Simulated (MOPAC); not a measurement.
# PM7 on RbScS2: a test of settings, part 2 of 2

Which settings matter? One reference run, then one change at a time; some changes are unwise on purpose.

MOPAC 23.2.5. The steps go on from the part before.

### Step 5. Change: CUTOFP = 40

Contents of run.mop:

```
PM7 1SCF CUTOFP=40 GRADIENTS AUX(PRECISION=6) THREADS=1
crystal as a cluster of 3x3x1 conventional cells

Rb 0.000000 1 0.000000 1 0.000000 1
Sc 0.000000 1 -0.000000 1 11.376200 1
S -0.000000 1 -0.000000 1 5.182468 1
S -0.000000 1 -0.000000 1 17.569933 1
Rb -1.925475 1 3.335021 1 0.000000 1
Sc -1.925475 1 3.335021 1 11.376200 1
S -1.925475 1 3.335021 1 5.182468 1
S -1.925475 1 3.335021 1 17.569933 1
Rb -3.850950 1 6.670041 1 0.000000 1
Sc -3.850950 1 6.670041 1 11.376200 1
S -3.850950 1 6.670041 1 5.182468 1
S -3.850950 1 6.670041 1 17.569933 1
Rb 3.850950 1 0.000000 1 0.000000 1
Sc 3.850950 1 -0.000000 1 11.376200 1
S 3.850950 1 -0.000000 1 5.182468 1
S 3.850950 1 -0.000000 1 17.569933 1
Rb 1.925475 1 3.335021 1 0.000000 1
Sc 1.925475 1 3.335021 1 11.376200 1
S 1.925475 1 3.335021 1 5.182468 1
S 1.925475 1 3.335021 1 17.569933 1
Rb 1.925475 1 1.111674 1 7.584134 1
Sc 1.925475 1 1.111674 1 18.960334 1
S 1.925475 1 1.111674 1 12.766601 1
S 1.925475 1 1.111674 1 2.401666 1
Rb 0.000000 1 6.670041 1 0.000000 1
Sc 0.000000 1 6.670041 1 11.376200 1
S 0.000000 1 6.670041 1 5.182468 1
S 0.000000 1 6.670041 1 17.569933 1
Rb 0.000000 1 4.446694 1 7.584134 1
Sc 0.000000 1 4.446694 1 18.960334 1
S 0.000000 1 4.446694 1 12.766601 1
S 0.000000 1 4.446694 1 2.401666 1
Rb 0.000000 1 2.223347 1 15.168267 1
Sc 0.000000 1 2.223347 1 3.792067 1
S 0.000000 1 2.223347 1 20.350735 1
S 0.000000 1 2.223347 1 9.985799 1
Rb -1.925475 1 7.781715 1 7.584134 1
Sc -1.925475 1 7.781715 1 18.960334 1
S -1.925475 1 7.781715 1 12.766601 1
S -1.925475 1 7.781715 1 2.401666 1
Rb -1.925475 1 5.558368 1 15.168267 1
Sc -1.925475 1 5.558368 1 3.792067 1
S -1.925475 1 5.558368 1 20.350735 1
S -1.925475 1 5.558368 1 9.985799 1
Rb -3.850950 1 8.893389 1 15.168267 1
Sc -3.850950 1 8.893389 1 3.792067 1
S -3.850950 1 8.893389 1 20.350735 1
S -3.850950 1 8.893389 1 9.985799 1
Rb 7.701900 1 0.000000 1 0.000000 1
Sc 7.701900 1 -0.000000 1 11.376200 1
S 7.701900 1 -0.000000 1 5.182468 1
S 7.701900 1 -0.000000 1 17.569933 1
Rb 5.776425 1 3.335021 1 0.000000 1
Sc 5.776425 1 3.335021 1 11.376200 1
S 5.776425 1 3.335021 1 5.182468 1
S 5.776425 1 3.335021 1 17.569933 1
Rb 5.776425 1 1.111674 1 7.584134 1
Sc 5.776425 1 1.111674 1 18.960334 1
S 5.776425 1 1.111674 1 12.766601 1
S 5.776425 1 1.111674 1 2.401666 1
Rb 3.850950 1 6.670041 1 0.000000 1
Sc 3.850950 1 6.670041 1 11.376200 1
S 3.850950 1 6.670041 1 5.182468 1
S 3.850950 1 6.670041 1 17.569933 1
Rb 3.850950 1 4.446694 1 7.584134 1
Sc 3.850950 1 4.446694 1 18.960334 1
S 3.850950 1 4.446694 1 12.766601 1
S 3.850950 1 4.446694 1 2.401666 1
Rb 3.850950 1 2.223347 1 15.168267 1
Sc 3.850950 1 2.223347 1 3.792067 1
S 3.850950 1 2.223347 1 20.350735 1
S 3.850950 1 2.223347 1 9.985799 1
Rb 1.925475 1 7.781715 1 7.584134 1
Sc 1.925475 1 7.781715 1 18.960334 1
S 1.925475 1 7.781715 1 12.766601 1
S 1.925475 1 7.781715 1 2.401666 1
Rb 1.925475 1 5.558368 1 15.168267 1
Sc 1.925475 1 5.558368 1 3.792067 1
S 1.925475 1 5.558368 1 20.350735 1
S 1.925475 1 5.558368 1 9.985799 1
Rb 0.000000 1 8.893389 1 15.168267 1
Sc 0.000000 1 8.893389 1 3.792067 1
S 0.000000 1 8.893389 1 20.350735 1
S 0.000000 1 8.893389 1 9.985799 1
Rb 9.627376 1 1.111674 1 7.584134 1
Sc 9.627376 1 1.111674 1 18.960334 1
S 9.627376 1 1.111674 1 12.766601 1
S 9.627376 1 1.111674 1 2.401666 1
Rb 7.701900 1 4.446694 1 7.584134 1
Sc 7.701900 1 4.446694 1 18.960334 1
S 7.701900 1 4.446694 1 12.766601 1
S 7.701900 1 4.446694 1 2.401666 1
Rb 7.701900 1 2.223347 1 15.168267 1
Sc 7.701900 1 2.223347 1 3.792067 1
S 7.701900 1 2.223347 1 20.350735 1
S 7.701900 1 2.223347 1 9.985799 1
Rb 5.776425 1 7.781715 1 7.584134 1
Sc 5.776425 1 7.781715 1 18.960334 1
S 5.776425 1 7.781715 1 12.766601 1
S 5.776425 1 7.781715 1 2.401666 1
Rb 5.776425 1 5.558368 1 15.168267 1
Sc 5.776425 1 5.558368 1 3.792067 1
S 5.776425 1 5.558368 1 20.350735 1
S 5.776425 1 5.558368 1 9.985799 1
Rb 3.850950 1 8.893389 1 15.168267 1
Sc 3.850950 1 8.893389 1 3.792067 1
S 3.850950 1 8.893389 1 20.350735 1
S 3.850950 1 8.893389 1 9.985799 1
Tv 11.552851 1 0.000000 1 0.000000 1
Tv -5.776425 1 10.005062 1 0.000000 1
Tv 0.000000 1 -0.000000 1 22.752401 1
```

Started as:

```
$ mopac run.mop
```

Output:

```text
be used
 *  1SCF       - DO 1 SCF AND THEN STOP
 *  THREADS=1  - MULTI-THREADING NOT USED
 *  T=         - A TIME OF 172800.0 SECONDS REQUESTED
 *  DUMP=N     - RESTART FILE WRITTEN EVERY 7200.0 SECONDS REQUESTED
 *  CUTOFP=    - CUTOFF FOR POLYMER ELECTROSTATICS = 40.00A
 *  AUX        - OUTPUT AUXILIARY INFORMATION
 *  GRADIENTS  - ALL GRADIENTS TO BE PRINTED
 *******************************************************************************
PM7 1SCF CUTOFP=40 GRADIENTS AUX(PRECISION=6) THREADS=1
 crystal as a cluster of 3x3x1 conventional cells

   ATOM   CHEMICAL          X               Y               Z
  NUMBER   SYMBOL      (ANGSTROMS)     (ANGSTROMS)     (ANGSTROMS)

     1      Rb          0.00000000  *   0.00000000  *   0.00000000  *
     2      Sc          0.00000000  *  -0.00000000  *  11.37620000  *
     3       S         -0.00000000  *  -0.00000000  *   5.18246800  *
[... 107 lines of this table left out ...]
   111      Tv          0.00000000  *  -0.00000000  *  22.75240100  *

                   THE SYSTEM IS A SOLID

                UNIT CELL TRANSLATION VECTORS

              X                Y              Z
    T1 =    11.5528510      0.0000000      0.0000000
    T2 =    -5.7764250     10.0050620      0.0000000
    T3 =     0.0000000     -0.0000000     22.7524010

          CARTESIAN COORDINATES

    NO.       ATOM           X           Y           Z

     1        Rb          0.0000      0.0000      0.0000
     2        Sc          0.0000     -0.0000     11.3762
     3         S         -0.0000     -0.0000      5.1825
[... 104 lines of this table left out ...]
   108         S          3.8510      8.8934      9.9858

 General Reference for PM7:
 "Optimization of Parameters for Semiempirical Methods VI: More Modifications to the
 NDDO Approximations and Re-optimization of Parameters", J. J. P. Stewart, J. Mol. Mod., 1:32, 19 (2013)

           Empirical Formula: Rb27 Sc27 S54  =   108 atoms

      RHF CALCULATION, NO. OF DOUBLY OCCUPIED LEVELS = 216

                   THE SYSTEM IS A SOLID

                UNIT CELL TRANSLATION VECTORS

              X                Y              Z
    T1 =    11.5528510      0.0000000      0.0000000
    T2 =    -5.7764250     10.0050620      0.0000000
    T3 =     0.0000000     -0.0000000     22.7524010

 -------------------------------------------------------------------------------
 PM7 1SCF CUTOFP=40 GRADIENTS AUX(PRECISION=6) THREADS=1
 crystal as a cluster of 3x3x1 conventional cells

     1SCF WAS SPECIFIED, SO BFGS WAS NOT USED
     SCF FIELD WAS ACHIEVED

                              PM7 CALCULATION
                                                       MOPAC v23.2.5 Linux

          FINAL HEAT OF FORMATION =       2129.90864 KCAL/MOL =    8911.53776 KJ/MOL
          H.o.F. per unit cell    =         78.88551 KCAL, for 27 unit cells, unit cell = Rb1 Sc1 S2

[... 4 lines left out ...]
          MOLECULAR WEIGHT        =       5252.6799         POINT GROUP:  C1
[... 35 lines left out ...]
       FINAL  POINT  AND  DERIVATIVES
[... 144 lines left out ...]
  67    S        3.850950000     4.446694000    12.766601000
[... 40 lines of this table left out ...]
 108    S        3.850950000     8.893389000     9.985799000

           Empirical Formula: Rb27 Sc27 S54  =   108 atoms

                  EIGENVALUES
 -39.59313 -36.37062 -36.37061 -30.99834 -30.99833 -30.99569 -30.99569 -30.99487
 -30.99487 -30.79181 -30.79181 -30.45153 -30.45153 -30.44930 -30.44929 -30.44860
 -30.44860 -30.34420 -30.34411 -30.34071 -30.34071 -30.33967 -30.33966 -28.48210
[... 101 lines of this table left out ...]
   8.34632   8.34635   8.34636   8.34636   8.34638

              NET ATOMIC CHARGES AND DIPOLE CONTRIBUTIONS

  ATOM NO.   TYPE          CHARGE      No. of ELECS.   s-Pop       p-Pop       d-Pop
    1         Rb           0.711186        0.2888     0.28880     0.00001
    2         Sc           1.966564        1.0334     0.56216     0.47032     0.00096
    3          S          -1.338875        7.3389     1.94196     5.34594     0.05097
[... 104 lines of this table left out ...]
  108          S          -1.338879        7.3389     1.94196     5.34595     0.05097

          ATOMIC ORBITAL ELECTRON POPULATIONS

     Atom    s        px        py        pz      x^2-y^2     xz        z^2       yz        xy
    1 Rb   0.28880   0.00000   0.00000   0.00000
    2 Sc   0.56216   0.16524   0.16240   0.14267   0.00019   0.00029   0.00002   0.00029   0.00018
    3  S   1.94196   1.78424   1.76006   1.80164   0.00173   0.01846   0.01106   0.01797   0.00176
[... 104 lines of this table left out ...]
  108  S   1.94196   1.78424   1.76007   1.80164   0.00173   0.01846   0.01106   0.01797   0.00176

 **********************
 *                    *
 * JOB ENDED NORMALLY *
 *                    *
 **********************

 TOTAL JOB TIME:            62.05 SECONDS

 == MOPAC DONE ==
```

Run time: 62 s. Hardware: 1 thread of Arm Neoverse N1, shared host; peak memory 0.19 GiB.

Against the reference run the gap moves by 0.00 eV and the energy by -8.6 meV/atom.

### Step 6. Change: method = AM1

Changes to run.mop since step 5:

```diff
@@ -1,2 +1,2 @@
-PM7 1SCF CUTOFP=40 GRADIENTS AUX(PRECISION=6) THREADS=1
+AM1 1SCF GRADIENTS AUX(PRECISION=6) THREADS=1
 crystal as a cluster of 3x3x1 conventional cells
```

Started as:

```
$ mopac run.mop
```

Output:

```text
[... start of the log left out ...]
   101        Rb          5.7764      5.5584     15.1683
   102        Sc          5.7764      5.5584      3.7921
   103         S          5.7764      5.5584     20.3507
   104         S          5.7764      5.5584      9.9858
   105        Rb          3.8510      8.8934     15.1683
   106        Sc          3.8510      8.8934      3.7921
   107         S          3.8510      8.8934     20.3507
   108         S          3.8510      8.8934      9.9858

  S: (AM1): M.J.S. DEWAR, Y-C YUAN, INORGANIC CHEMISTRY, 29, 3881:3890,  (1990)
 DATA ARE NOT AVAILABLE FOR ELEMENT NO. 21
 Rb: (AM1): J. J. P. STEWART, J. MOL. MOD., 10, 155-164 (2004)

          SOME ELEMENTS HAVE BEEN SPECIFIED FOR WHICH
          NO PARAMETERS ARE AVAILABLE.  CALCULATION STOPPED.

          Parameters for some elements are missing

           Empirical Formula: Rb27 Sc27 S54  =   108 atoms

 ******************************************************************************
 *                                                                            *
 *     Error and normal termination messages reported in this calculation     *
 *                                                                            *
 * Parameters for some elements are missing                                   *
 * JOB ENDED NORMALLY                                                         *
 *                                                                            *
 ******************************************************************************

 TOTAL JOB TIME:             0.01 SECONDS

 == MOPAC DONE ==
```

It took 0.07 s on 1 thread of Arm Neoverse N1, shared host; peak memory 0.015 GiB.

The program refused the job: «Parameters for some elements are missing».

### Step 7. Change: CHARGE = 2

Changes to run.mop since step 6:

```diff
@@ -1,2 +1,2 @@
-AM1 1SCF GRADIENTS AUX(PRECISION=6) THREADS=1
+PM7 1SCF CHARGE=2 GRADIENTS AUX(PRECISION=6) THREADS=1
 crystal as a cluster of 3x3x1 conventional cells
```

Started as:

```
$ mopac run.mop
```

Output:

```text
[... start of the log left out ...]
                              PM7 CALCULATION RESULTS

 *******************************************************************************
 *  PM7        - The PM7 Hamiltonian to be used
 *
 *
 *
 *                 CHARGE ON SYSTEM = +2
 *
 *
 *

          INFINITE SYSTEMS MUST HAVE A ZERO CHARGE ON THE UNIT CELL

          Unit cell has a charge. Correct fault and re-submit
 *
 *  Errors detected in keywords.  Job stopped here to avoid wasting time.
 *
 *******************************************************************************

 ******************************************************************************
 *                                                                            *
 *     Error and normal termination messages reported in this calculation     *
 *                                                                            *
 * Unit cell has a charge. Correct fault and re-submit                        *
 * JOB ENDED NORMALLY                                                         *
 *                                                                            *
 ******************************************************************************

 TOTAL JOB TIME:             0.00 SECONDS

 == MOPAC DONE ==
```

Wall time 0.06 s (1 thread of Arm Neoverse N1, shared host); peak memory 0.015 GiB.

The program refused the job: «Unit cell has a charge. Correct fault and re-submit».

### Step 8. Change: cluster = 1x1x1

Contents of run.mop:

```
PM7 1SCF GRADIENTS AUX(PRECISION=6) THREADS=1
crystal as a cluster of 1x1x1 conventional cells

Rb 0.000000 1 0.000000 1 0.000000 1
Sc 0.000000 1 -0.000000 1 11.376200 1
S -0.000000 1 -0.000000 1 5.182468 1
S -0.000000 1 -0.000000 1 17.569933 1
Rb 1.925475 1 1.111674 1 7.584134 1
Sc 1.925475 1 1.111674 1 18.960334 1
S 1.925475 1 1.111674 1 12.766601 1
S 1.925475 1 1.111674 1 2.401666 1
Rb -0.000000 1 2.223347 1 15.168267 1
Sc -0.000000 1 2.223347 1 3.792067 1
S -0.000000 1 2.223347 1 20.350735 1
S -0.000000 1 2.223347 1 9.985799 1
Tv 3.850950 1 0.000000 1 0.000000 1
Tv -1.925475 1 3.335021 1 0.000000 1
Tv 0.000000 1 -0.000000 1 22.752401 1
```

Started as:

```
$ mopac run.mop
```

Output:

```text
[... start of the log left out ...]
    10        Sc         -0.0000      2.2233      3.7921
    11         S         -0.0000      2.2233     20.3507
    12         S         -0.0000      2.2233      9.9858

 General Reference for PM7:
 "Optimization of Parameters for Semiempirical Methods VI: More Modifications to the
 NDDO Approximations and Re-optimization of Parameters", J. J. P. Stewart, J. Mol. Mod., 1:32, 19 (2013)

           Empirical Formula: Rb3 Sc3 S6  =    12 atoms

          Translation vector length 1:    3.851 Angstroms
          Translation vector length 2:    3.851 Angstroms
          Translation vector length 3:   22.752 Angstroms

          Distance between faces 2 and 3 is unreasonably small: 3.335 Angstroms, min: 4.000
          Distance between faces 1 and 3 is unreasonably small: 3.335 Angstroms, min: 4.000

          One or more translation vectors are unreasonably small
          To over-ride this safety check, add keyword 'GEO-OK'

 ******************************************************************************
 *                                                                            *
 *     Error and normal termination messages reported in this calculation     *
 *                                                                            *
 * One or more translation vectors are unreasonably small                     *
 * JOB ENDED NORMALLY                                                         *
 *                                                                            *
 ******************************************************************************

 TOTAL JOB TIME:             0.01 SECONDS

 == MOPAC DONE ==
```

Wall time 0.07 s (1 thread of Arm Neoverse N1, shared host); peak memory 0.015 GiB.

The program refused the job.

### Step 9. Results

The summary covers parts 1 to 2.

| change | ends | gap (eV) | energy (meV/atom) | pressure (GPa) | time |
| --- | --- | --- | --- | --- | --- |
| none | converged | 1.49 | 0 | – | 56 s |
| method = MNDOD | refused | – | – | – | 0.07 s |
| CUTOFP = 10 | converged | +0.19 | -35.3 | – | 41 s |
| CUTOFP = 40 | converged | 0.00 | -8.6 | – | 62 s |
| method = AM1 | refused | – | – | – | 0.07 s |
| CHARGE = 2 | refused | – | – | – | 0.06 s |
| cluster = 1x1x1 | refused | – | – | – | 0.07 s |

The first row holds values, the others changes from it. Keys are the program's: temperature in eV (tblite) or K (CP2K), cutoffs in Ry, CUTOFP in Å. Among the numerical settings, CUTOFP = 10 moves the energy most (-35.3 meV/atom). 4 of the 6 changes gave no result. The changed runs test settings; they are no properties of the crystal.
